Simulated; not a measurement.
Calculated O-17 NMR of the central transition for SnH₄Cl₂O₂

Cell: a computed structure from the Materials Project (it need not be an observed phase).

```cif
data_SnH4Cl2O2
_symmetry_space_group_name_H-M 'P2_1/c'
_symmetry_Int_Tables_number 14
_cell_length_a 9.2493
_cell_length_b 7.2235
_cell_length_c 8.9985
_cell_angle_alpha 90.000
_cell_angle_beta 114.213
_cell_angle_gamma 90.000
loop_
_atom_site_label
_atom_site_type_symbol
_atom_site_symmetry_multiplicity
_atom_site_Wyckoff_symbol
_atom_site_fract_x
_atom_site_fract_y
_atom_site_fract_z
Sn Sn 4 e 0.6201 0.2448 0.9654
H5 H 4 e 0.8984 0.4698 0.0944
H9 H 4 e 0.9503 0.2993 0.0148
H13 H 4 e 0.0095 0.2487 0.7948
H17 H 4 e 0.1564 0.2087 0.9620
Cl21 Cl 4 e 0.7172 0.0084 0.8156
Cl25 Cl 4 e 0.6924 0.9980 0.1963
O29 O 4 e 0.8935 0.3308 0.0862
O33 O 4 e 0.0677 0.2957 0.9077
```

One atom of each set is listed.

Level of theory: DFT, r2SCAN, plane waves and PAW, scalar-relativistic, 500 eV cutoff, Γ-centred 3×3×3 k-points, Fermi–Dirac smearing 0.02 eV.

O-17 has I = 5/2 and Q = -25.58 mb (Pyykkö 2018); at 23.5 T its Larmor frequency is ν₀ = 135.7 MHz. Only the quadrupole interaction is simulated: positions count from each site's isotropic chemical shift, and J coupling is left out, as are shift anisotropy and dipolar coupling, which fast spinning averages.

(1) Give C_Q, η, the quadrupolar product P_Q = |C_Q|(1 + η²/3)^½, the second-order isotropic shift and the breadth of the pattern (fast magic-angle spinning) for each O site.

Answers

(1) 

| site | first shell | C_Q (MHz) | η | P_Q (MHz) | δ_QIS (ppm) | breadth (kHz) |
| --- | --- | --- | --- | --- | --- | --- |
| O29 | 2 H at 1.01 Å, angle 105°; also 1 H at 1.83 Å, 1 Sn at 2.39 Å | 6.41 | 0.87 | 7.18 | -16.8 | 5.12 |
| O33 | 2 H at 0.99 Å, angle 106°; also 2 H at 1.72 Å | 8.21 | 0.84 | 9.11 | -27.1 | 8.29 |

δ_QIS = −(ν_Q²/30ν₀²)[I(I+1) − 3/4](1 + η²/3) × 10⁶ ppm with ν_Q = 3|C_Q|/[2I(2I−1)]; it falls as 1/B₀² in ppm, and the breadth as 1/B₀ in kHz.

The largest force is 0.8 eV/Å, so the atoms aren't at the calculated equilibrium and relaxing them would move these values.

The run behind this (36 atoms in its input) took 2.6 min on one thread of Arm Neoverse V2. The command was `dft run input.yaml --threads 1 --pin off --max-ram 2560MiB --backend cpu --events-out ev --progress --plain --runs-dir out`. The host was shared, and the program was a development build.
